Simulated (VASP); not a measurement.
# FeBiO3 (R-3m) in VASP: notebook

Runs on FeBiO3. Level: LDA. Tasks: single point.

Everything below comes from runs of VASP 6.6.1. Logs are shortened: lines on timing, memory, paths and dates and some standing lists are left out, and cuts for length are marked.

## (1) The structure

The structure is trigonal, space group R-3m (No. 166). Conventional cell: a = 5.569 Å, b = 5.569 Å, c = 6.893 Å, α = 90.00°, β = 90.00°, γ = 120.00°. Around Bi (site symmetry -3m) lie 12 O at 2.78 to 2.80 Å. Around Fe (site symmetry -3m) lie 6 O at 1.98 Å. Around O (site symmetry 2/m) lie 2 Fe at 1.98 Å.

Measurements of this composition are mostly on another form, of space group No. 161.

## (2) Single point, LDA, collinear spin, ferromagnetic start

Input file INCAR:

```
ALGO     = Normal         # electronic algorithm
EDIFF    = 1E-6           # SCF threshold, eV
ENCUT    = 520            # plane-wave cutoff, eV
GGA      = CA             # functional
ISIF     = 2              # what is computed and relaxed
ISMEAR   = 0              # smearing method
ISPIN    = 2              # spin polarisation
LASPH    = T              # aspherical terms in the spheres
LCHARG   = T              # write CHGCAR
LELF     = T              # ELF
LMAXMIX  = 4              # l up to which the mixer works
LORBIT   = 11             # projections on sites
LREAL    = F              # projectors in reciprocal space
LVHAR    = T            
LWAVE    = F              # write WAVECAR
MAGMOM   = 0 3 0 0 0      # initial moments
NELM     = 100            # most SCF steps
PREC     = Accurate       # precision mode
SIGMA    = 0.02           # smearing width, eV
```

Input file KPOINTS:

```
k-points
0
Gamma
  7 7 7
```

Input file POSCAR:

```
FeBiO3
1.0
    2.7847143978      1.6077556072      2.2975621059
   -2.7847143978      1.6077556072      2.2975621059
    0.0000000000     -3.2155112144      2.2975621059
Bi Fe O
1 1 3
Direct
    0.0000000000      0.0000000000      0.0000000000
    0.5000000000      0.5000000000      0.5000000000
    0.5000000000      0.5000000000      0.0000000000
    0.5000000000      0.0000000000      0.5000000000
    0.0000000000      0.5000000000      0.5000000000
```

Potentials or basis: VASP PAW LDA potentials, release 54 (Bi_d, Fe, O).

On the command line:

```bash
$ cat potpaw_LDA.54/Bi_d/POTCAR potpaw_LDA.54/Fe/POTCAR potpaw_LDA.54/O/POTCAR > POTCAR
$ mpirun -np 1 vasp_std > vasp.out
```

OUTCAR:

```text
EDIFF = 1E-6
   ENCUT = 520
   GGA = CA
   ISIF = 2
   ISMEAR = 0
   ISPIN = 2
   LASPH = T
   LORBIT = 11
   LREAL = F
   NELM = 100
   PREC = Accurate

 ion  position               nearest neighbor table
   1  0.000  0.000  0.000-   3 2.78   3 2.78   4 2.78   5 2.78   5 2.78   4 2.78   5 2.80   4 2.80
                             5 2.80   4 2.80   3 2.80   3 2.80   2 3.41   2 3.41   2 3.41   2 3.41
   2  0.500  0.500  0.500-   4 1.98   5 1.98   4 1.98   5 1.98   3 1.98   3 1.98   1 3.41   1 3.41
                             1 3.41   1 3.41   1 3.41   1 3.41   1 3.45   1 3.45
   3  0.500  0.500  0.000-   2 1.98   2 1.98   1 2.78   1 2.78   1 2.80   1 2.80
   4  0.500  0.000  0.500-   2 1.98   2 1.98   1 2.78   1 2.78   1 2.80   1 2.80
   5  0.000  0.500  0.500-   2 1.98   2 1.98   1 2.78   1 2.78   1 2.80   1 2.80

  LATTYP: Found a trigonal (rhomboedric) cell.
 ALAT       =     3.9520000000
 COS(alpha) =     0.0069812603

  Lattice vectors:

 A1 = (   2.7847143978,   1.6077556072,   2.2975621059)
 A2 = (  -2.7847143978,   1.6077556072,   2.2975621059)
 A3 = (   0.0000000000,  -3.2155112144,   2.2975621059)

Analysis of symmetry for initial positions (statically):
=====================================================================
 Subroutine PRICEL returns:
 Original cell was already a primitive cell.

 Routine SETGRP: Setting up the symmetry group for a
 trigonal (rhombohedral) supercell.

 Subroutine GETGRP returns: Found 12 space group operations
 (whereof 12 operations were pure point group operations)
 out of a pool of 12 trial point group operations.

The static configuration has the point symmetry D_3d.

Analysis of symmetry for dynamics (positions and initial velocities):
=====================================================================
 Subroutine PRICEL returns:
 Original cell was already a primitive cell.

 Routine SETGRP: Setting up the symmetry group for a
 trigonal (rhombohedral) supercell.

 Subroutine GETGRP returns: Found 12 space group operations
 (whereof 12 operations were pure point group operations)
 out of a pool of 12 trial point group operations.

The dynamic configuration has the point symmetry D_3d.

Analysis of structural, dynamic, and magnetic symmetry:
=====================================================================
 Subroutine PRICEL returns:
 Original cell was already a primitive cell.

 Routine SETGRP: Setting up the symmetry group for a
 trigonal (rhombohedral) supercell.

 Subroutine GETGRP returns: Found 12 space group operations
 (whereof 12 operations were pure point group operations)
 out of a pool of 12 trial point group operations.

The overall configuration has the point symmetry D_3d.

 Subroutine INISYM returns: Found 12 space group operations
 (whereof 12 operations are pure point group operations),
 and found     1 'primitive' translations

----------------------------------------------------------------------------------------

                                     Primitive cell

  volume of cell :      61.7190

  direct lattice vectors                    reciprocal lattice vectors
     2.784714398  1.607755607  2.297562106     0.179551627  0.103664180  0.145081316
    -2.784714398  1.607755607  2.297562106    -0.179551627  0.103664180  0.145081316
     0.000000000 -3.215511214  2.297562106     0.000000000 -0.207328360  0.145081316

  length of vectors
     3.952000000  3.952000000  3.952000000     0.253048685  0.253048685  0.253048685

  position of ions in fractional coordinates (direct lattice)
     0.000000000  0.000000000  0.000000000
     0.500000000  0.500000000  0.500000000
     0.500000000  0.500000000  1.000000000
     0.500000000  1.000000000  0.500000000
     1.000000000  0.500000000  0.500000000

  ion indices of the primitive-cell ions
   primitive index   ion index
                 1           1
                 2           2
                 3           3
                 4           4
                 5           5

----------------------------------------------------------------------------------------

 KPOINTS: k-points

Automatic generation of k-mesh.
 Grid dimensions read from file:
 generate k-points for:    7    7    7

 Generating k-lattice:

  Cartesian coordinates                     Fractional coordinates (reciprocal lattice)
     0.025650232  0.014809169  0.020725902     0.142857143 -0.000000000  0.000000000
    -0.025650232  0.014809169  0.020725902    -0.000000000  0.142857143  0.000000000
     0.000000000 -0.029618337  0.020725902     0.000000000  0.000000000  0.142857143

  Length of vectors
     0.036149812  0.036149812  0.036149812

  Shift w.r.t. Gamma in fractional coordinates (k-lattice)
     0.000000000  0.000000000  0.000000000

 Subroutine IBZKPT returns following result:
 ===========================================

 Found     44 irreducible k-points:

 Following reciprocal coordinates:
            Coordinates               Weight
  0.000000  0.000000  0.000000      1.000000
  0.142857 -0.000000  0.000000      6.000000
  0.285714  0.000000  0.000000      6.000000
  0.428571  0.000000  0.000000      6.000000
  0.142857  0.142857  0.000000      6.000000
  0.285714  0.142857  0.000000     12.000000
[... 16 lines left out ...]
  0.285714  0.285714  0.142857      6.000000
  0.428571  0.285714  0.142857     12.000000
 [... further k-points ...]
   k-points           NKPTS =     44   k-points in BZ     NKDIM =     44   number of bands    NBANDS=     26
   number of dos      NEDOS =    301   number of ions     NIONS =      5
   total plane-waves  NPLWV =  27000
   dimension x,y,z NGX =    30 NGY =   30 NGZ =   30
   dimension x,y,z NGXF=    60 NGYF=   60 NGZF=   60
   ions per type =               1   1   3
   NGX,Y,Z   is equivalent  to a cutoff of  12.62, 12.62, 12.62 a.u.
   NGXF,Y,Z  is equivalent  to a cutoff of  25.24, 25.24, 25.24 a.u.
 SYSTEM =  unknown system
   PREC   = accura    normal or accurate (medium, high low for compatibility)
   ISTART =      0    job   : 0-new  1-cont  2-samecut
   ICHARG =      2    charge: 1-file 2-atom 10-const
   ISPIN  =      2    spin polarized calculation?
   LNONCOLLINEAR =      F non collinear calculations
   LSORBIT =      F    spin-orbit coupling
   LASPH  =      T    aspherical Exc in radial PAW
   ENCUT  =  520.0 eV  38.22 Ry    6.18 a.u.   7.35  7.35  7.35*2*pi/ulx,y,z
   NELM   =    100;   NELMIN=  2; NELMDL= -5     # of ELM steps
   EDIFF  = 0.1E-05   stopping-criterion for ELM
   LREAL  =      F    real-space projection
   EDIFFG = 0.1E-04   stopping-criterion for IOM
   NSW    =      0    number of steps for IOM
   IBRION =     -1    ionic relax: 0-MD 1-quasi-New 2-CG
   NFREE  =      0    steps in history (QN), initial steepest desc. (CG)
   ISIF   =      2    stress and relaxation
   ISYM   =      2    0-nonsym 1-usesym 2-fastsym
   POTIM  = 0.5000    time-step for ionic-motion
   TEBEG  =    0.0;   TEEND  =   0.0 temperature during run
   PSTRESS=    0.0 pullay stress
   NELECT =      41.0000    total number of electrons
   NUPDOWN=      -1.0000    fix difference up-down
   EMIN   =  10.00;   EMAX   =-10.00  energy-range for DOS
   EFERMI =   0.00;   METHOD = LEGACY
   ISMEAR =     0;   SIGMA  =   0.02  broadening in eV -4-tet -1-fermi 0-gaus
   EFERMI_NEDOS =   21; number of points for ismear=-14 and -15
   IALGO  =     38    algorithm
   IMIX   =      4    mixing-type and parameters
     AMIX     =   0.40;   BMIX     =  1.00
     AMIX_MAG =   1.60;   BMIX_MAG =  1.00
  volume/ion in A,a.u.               =      12.34        83.30
  Fermi-wavevector in a.u.,A,eV,Ry     =   1.428443  2.699367 27.762017  2.040451
  Thomas-Fermi vector in A             =   2.548505
   LORBIT       =     11    0 simple, 1 ext, 2 COOP (PROOUT), +10 PAW based schemes
   GGA     = CA    functional components
   LHFCALC =     F    Hartree Fock is set to
   AEXX    =    0.0000 exact exchange contribution
   IVDW    =     0    specifies the selected vdW correction
   LEPSILON=     F    determine dielectric tensor
   LRPA    =     F    only Hartree local field effects (RPA)
 spin polarized calculation
 Gauss-broadening in eV      SIGMA  =   0.02
  energy-cutoff  :      520.00
  volume of cell :       61.72
 maximum number of plane-waves:      1689
 NGX is ok and might be reduce to    30
   NGX = 15   NGY = 15   NGZ = 15

 number of electron      40.9999998 magnetization       3.1457840

 Free energy of the ion-electron system (eV)
  ---------------------------------------------------
  ext. energy  EPLUGINS =         0.00000000
  ---------------------------------------------------
  free energy    TOTEN  =       -36.08881451 eV

  energy without entropy =      -36.08798051  energy(sigma->0) =      -36.08839751

 E-fermi :   6.8457     XC(G=0): -12.0089

 val. band max:        6.8349209991   @ k =   0.2857   0.2857   0.0000
 cond. band min:       6.8484325878   @ k =   0.2857   0.0000   0.0000
 fundamental gap:      0.0135115887
 Fermi energy:         6.8456683689

 spin component 1

 k-point     1 :       0.0000    0.0000    0.0000
  band No.  band energies     occupation
      1     -17.4334      1.00000
      2     -17.4334      1.00000
      3     -17.3744      1.00000
      4     -17.3729      1.00000
      5     -17.3729      1.00000
      6     -12.7755      1.00000
[... 18 lines left out ...]
     25      10.5205      0.00000
     26      10.5205      0.00000

 k-point     2 :       0.1429   -0.0000    0.0000
  band No.  band energies     occupation
      1     -17.4313      1.00000
      2     -17.4256      1.00000
      3     -17.3768      1.00000
      4     -17.3756      1.00000
      5     -17.3730      1.00000
      6     -12.6756      1.00000
[... 18 lines left out ...]
     25      10.2105      0.00000
[... 608 lines left out ...]
     25       9.3493      0.00000
     26       9.4711      0.00000

 k-point    24 :       0.4286    0.2857    0.1429
  band No.  band energies     occupation
      1     -17.4093      1.00000
      2     -17.4012      1.00000
      3     -17.3932      1.00000
      4     -17.3867      1.00000
      5     -17.3772      1.00000
      6     -11.7033      1.00000
[... 18 lines left out ...]
     25       8.7302      0.00000
     26       9.4874      0.00000

 [... further k-points ...]

 spin component 2

 k-point     1 :       0.0000    0.0000    0.0000
  band No.  band energies     occupation
      1     -17.4331      1.00000
      2     -17.4331      1.00000
      3     -17.3754      1.00000
      4     -17.3741      1.00000
      5     -17.3741      1.00000
      6     -12.6089      1.00000
[... 18 lines left out ...]
     25      10.5862      0.00000
     26      10.5862      0.00000

 k-point     2 :       0.1429   -0.0000    0.0000
  band No.  band energies     occupation
      1     -17.4311      1.00000
      2     -17.4253      1.00000
      3     -17.3778      1.00000
      4     -17.3768      1.00000
      5     -17.3742      1.00000
      6     -12.5079      1.00000
[... 18 lines left out ...]
     25      10.2762      0.00000
[... 608 lines left out ...]
     25       9.4549      0.00000
     26       9.5464      0.00000

 k-point    24 :       0.4286    0.2857    0.1429
  band No.  band energies     occupation
      1     -17.4097      1.00000
      2     -17.4014      1.00000
      3     -17.3941      1.00000
      4     -17.3876      1.00000
      5     -17.3774      1.00000
      6     -11.5237      1.00000
[... 18 lines left out ...]
     25       9.5734      0.00000
     26       9.6820      0.00000

 [... further k-points ...]
[... 5 lines left out ...]
  --------------------------------------------------------------------------------------
  -------------------------------------------------------------------------------------
  Total       -8.1896521     -8.1896521     -8.5854261      0.0000000     -0.0000000      0.0000000
  in kB     -212.5968533   -212.5968533   -222.8708305      0.0000000     -0.0000000      0.0000000
  external PRESSURE =    -216.0215124 kB  Pullay stress =       0.0000000 kB

 VOLUME and BASIS-vectors are now :
 -----------------------------------------------------------------------------
  energy-cutoff  :      520.00
  volume of cell :       61.72
      direct lattice vectors                 reciprocal lattice vectors
     2.784714398  1.607755607  2.297562106     0.179551627  0.103664180  0.145081316
    -2.784714398  1.607755607  2.297562106    -0.179551627  0.103664180  0.145081316
     0.000000000 -3.215511214  2.297562106     0.000000000 -0.207328360  0.145081316

 POSITION                                       TOTAL-FORCE (eV/Angst)
 -----------------------------------------------------------------------------------
      0.00000      0.00000      0.00000        -0.000000     -0.000000      0.000000
      0.00000      0.00000      3.44634        -0.000000     -0.000000     -0.000000
      0.00000      1.60776      2.29756         0.000000      0.000000     -0.000000
      1.39236     -0.80388      2.29756        -0.000000      0.000000      0.000000
     -1.39236     -0.80388      2.29756        -0.000000     -0.000000      0.000000
 -----------------------------------------------------------------------------------
    total drift:                               -0.000000      0.000000      0.000000

  FREE ENERGIE OF THE ION-ELECTRON SYSTEM (eV)
  ---------------------------------------------------
  free  energy   TOTEN  =       -36.0888145143 eV

  energy  without entropy=      -36.0879805123  energy(sigma->0) =      -36.08839751

 total charge

# of ion       s       p       d       tot
------------------------------------------
    1        1.659   0.706   9.958  12.323
    2        0.382   0.579   6.090   7.050
    3        1.567   3.334   0.000   4.900
    4        1.567   3.334   0.000   4.900
    5        1.567   3.334   0.000   4.900
--------------------------------------------------
tot          6.740  11.285  16.048  34.073

 magnetization (x)

# of ion       s       p       d       tot
------------------------------------------
    1        0.002  -0.007   0.000  -0.005
    2        0.017   0.022   2.750   2.788
    3        0.009   0.076   0.000   0.085
    4        0.009   0.076   0.000   0.085
    5        0.009   0.076   0.000   0.085
--------------------------------------------------
tot          0.046   0.241   2.750   3.037
```

Run time: 88 s. Hardware: 1 thread of AMD EPYC 9R14 (Zen 4), shared host; peak memory 0.2 GiB.

What came out:

| Property | Result |
| --- | --- |
| Free energy | -36.0888 eV |
| Pressure | -21.6 GPa |
| Band gap on the k mesh | none (metal or under the smearing width) |
| Net moment | 3.15 μB per cell |
| Site moments | Bi -0.01; Fe +2.79; O +0.09 μB |
| Valence electrons inside the program's atomic spheres | Bi 12.32; Fe 7.05; O 4.90 |

Levels at points of the mesh, in eV from the Fermi level:
Spin up:
| k point | band 19 | band 20 | band 21 | band 22 | band 23 | band 24 | band 25 | band 26 |
| --- | --- | --- | --- | --- | --- | --- | --- | --- |
| (0.00, 0.00, 0.00) | -2.85 | -2.79 | -2.79 | -2.25 | -2.25 | 3.57 | 3.67 | 3.67 |
Spin down:
```
           k point  band 16  band 17  band 18  band 19  band 20  band 21  band 22  band 23
(0.00, 0.00, 0.00)    -2.69    -2.64    -2.64    -0.81    -0.81    -0.80     0.32     0.32
```

Caveat: so large a pressure means that the cell lies far from this level's equilibrium, or that cutoff or potentials fall short; spin-orbit coupling is left out, which moves the levels of the heavy elements; a cell with one magnetic atom can't hold antiferromagnetic order, which such compounds often take; semilocal functionals often make such compounds metallic where correlation or magnetic order opens a gap, which also shifts bond lengths. With open d or f shells a metallic result of LDA can be an artefact of self-interaction; +U or a hybrid may open a gap.

## (3) Single point, LDA, collinear spin, ferromagnetic start

Input file run.py:

```python
from ase.calculators.vasp import Vasp
from ase.dft.bandgap import bandgap
from ase.io import read

atoms = read('POSCAR')
atoms.set_initial_magnetic_moments([0.0, 3.0, 0.0, 0.0, 0.0])
calc = Vasp(
    directory='calc',
    xc='lda',
    pp='LDA',
    setups='recommended',
    pp_version='54',
    prec='Accurate',
    encut=520,
    ediff=1e-07,
    ismear=0,
    sigma=0.02,
    lreal=False,
    lasph=True,
    nelm=120,
    algo='Normal',
    isif=2,
    lwave=False,
    lcharg=False,
    ispin=2,
    lorbit=11,
    lmaxmix=4,
    kpts=[7, 7, 7],
    gamma=True,
    nbands=32,
)
atoms.calc = calc

print('energy (eV):', atoms.get_potential_energy())
print('free energy (eV):', atoms.get_potential_energy(force_consistent=True))
print('forces (eV/A):')
print(atoms.get_forces())
print('stress (eV/A^3, Voigt):', atoms.get_stress())
print('Fermi level (eV):', calc.get_fermi_level())
print('moment (muB):', atoms.get_magnetic_moment())
print('site moments (muB):', atoms.get_magnetic_moments())
gap, top, bottom = bandgap(calc)
print('band gap (eV):', gap, 'from (spin, k, band)', top, 'to', bottom)
```

POSCAR is that of step 2.

Potentials or basis: VASP PAW LDA potentials, release 54 (Bi_d, Fe, O).

On the command line:

```bash
$ python run.py
```

Wall time 2.1 min (1 thread of AMD EPYC 9R14 (Zen 4), shared host); peak memory 0.22 GiB.

The run converged. Its results:

| Item | Value |
| --- | --- |
| Free energy | -36.0888 eV |
| Pressure | -21.7 GPa |
| Band gap on the k mesh | none (metal or under the smearing width) |
| Net moment | 3.15 μB per cell |
| Site moments | Bi -0.01; Fe +2.79; O +0.09 μB |
| Valence electrons inside the program's atomic spheres | Bi 12.32; Fe 7.05; O 4.90 |

Stress tensor (GPa, compression positive):
```
-21.32   0.00   0.00
  0.00 -21.32   0.00
  0.00   0.00 -22.34
```

Levels at points of the mesh, in eV from the Fermi level:
Spin up:
```tsv
k point	band 19	band 20	band 21	band 22	band 23	band 24	band 25	band 26
(0.00, 0.00, 0.00)	-2.85	-2.79	-2.79	-2.25	-2.25	3.57	3.67	3.67
```
Spin down:
| k point | band 16 | band 17 | band 18 | band 19 | band 20 | band 21 | band 22 | band 23 |
| --- | --- | --- | --- | --- | --- | --- | --- | --- |
| (0.00, 0.00, 0.00) | -2.70 | -2.64 | -2.64 | -0.81 | -0.81 | -0.80 | 0.32 | 0.32 |

Caveat: so large a pressure means that the cell lies far from this level's equilibrium, or that cutoff or potentials fall short; spin-orbit coupling is left out, which moves the levels of the heavy elements; a cell with one magnetic atom can't hold antiferromagnetic order, which such compounds often take; semilocal functionals often make such compounds metallic where correlation or magnetic order opens a gap, which also shifts bond lengths. With open d or f shells a metallic result of LDA can be an artefact of self-interaction; +U or a hybrid may open a gap.

## (4) For comparison

An earlier run on the cell as given: functional PBE; potentials or basis VASP PAW PBE potentials, release 64 (Bi_d, Fe, O); cutoff 520 eV; k mesh 7 × 7 × 7; occupations fermi-dirac, width 0.05 eV; collinear spin, ferromagnetic start; starting moments [0.0, 3.0, 0.0, 0.0, 0.0] μB.

* Pressure: -9.5 GPa
* Band gap on the k mesh: none (metal or under the smearing width)
* Net moment: 3.28 μB per cell
* Site moments: Bi -0.00; Fe +2.95; O +0.08 μB
* Valence electrons inside the program's atomic spheres: Bi 12.32; Fe 7.00; O 4.94
